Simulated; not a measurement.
YSb: zone-centre modes under pressure

YSb, Fm-3m, a = 6.116 Å. The structure is a COD entry; whether it is the stable form wasn't checked. The program: PBEsol, PAW, 420 eV, Γ-centred 12×12×12 mesh on 2 atoms, Fermi-Dirac smearing 0.15 eV; no spin polarisation. Cell and atoms are relaxed at each pressure with the symmetry kept; optical modes at Γ by linear response, in cm⁻¹, the highest.

| P (GPa) | V (Å³/atom) | ω1 |
| --- | --- | --- |
| 0 | 28.602 | 169.5 |
| 3 | 27.425 | ? |
| 10 | 25.366 | 209.6 |

Question: Get the mode's Grüneisen parameter γ = −d ln ω/d ln V from the other rows and predict the missing frequency.

Answer: ln(V/V0) = 0.0000, -0.0420, -0.1201; a line through ln(ω/ω0) of the 2 known rows gives ω1: γ = 1.768, predicted 182.6, computed 183.4. The miss is 0.5 %, or 6 % of the shift under pressure, so a constant γ serves at that level. In a metal these frequencies hang on the mesh and smearing.

Run times: 3 timed runs behind this (PBEsol phonon) took 42 to 44 s of wall time each, on one thread of Arm Neoverse V1. The hosts were shared with other jobs. The program was a development build.
